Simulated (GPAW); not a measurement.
Crystal: HfN.

```xyz
2
Lattice="0.0000 2.2560 2.2560 2.2560 0.0000 2.2560 2.2560 2.2560 0.0000" Properties=species:S:1:pos:R:3 pbc="T T T"
Hf    0.0000    0.0000    0.0000
N     2.2560    2.2560    2.2560
```

```yaml
Program: GPAW 26.7.0
Task: relaxation of cell and atoms
Functional: BLYP
Dispersion: D4
Potentials_or_basis: PAW data sets generated in the run's folder for this functional
Cutoff: 800 eV
Basis: pw
k_mesh: 10 × 10 × 10
Occupations: fermi-dirac, width 0.05 eV
Spin: no spin polarisation
```

At the start: pressure 4.3 GPa; volume 11.48 Å³/atom.

Question: How do energy, volume and symmetry change on relaxing?

Answer: Over 9 steps the energy falls by 3.1 meV/atom and the volume is 11.67 Å³/atom (+1.6 %); space group Fm-3m (No. 225, to 0.05 Å).

Step by step:
```csv
step,energy change (eV),largest force (eV/Å),pressure (GPa),volume (Å³)
1,0.0000,0.0000,4.34,22.96
2,-0.0029,0.0000,3.03,23.07
3,-0.0057,0.0000,0.85,23.26
4,-0.0059,0.0000,-1.50,23.46
5,-0.0060,0.0000,-1.40,23.45
6,-0.0060,0.0000,-1.19,23.43
7,-0.0061,0.0000,-0.90,23.41
8,-0.0061,0.0000,-0.54,23.38
9,-0.0062,0.0000,-0.13,23.34
```

Final structure:
```
Hf N
1.0
     0.00001    2.26826    2.26826
     2.26826    0.00001    2.26826
     2.26826    2.26826    0.00001
Hf N
1 1
Direct
  0.00000 0.00000 0.00000
  0.50000 0.50000 0.50000
```

Caveat: the real-space grid changes only in steps as the cell moves; pairwise dispersion overbinds metals, which lowers pressure and volume.

The BLYP+D4 cell relaxation behind this (2 atoms in its input) took 6.2 min of wall time on one thread of Arm Neoverse V1. The host was shared with other jobs, which can slow a run.
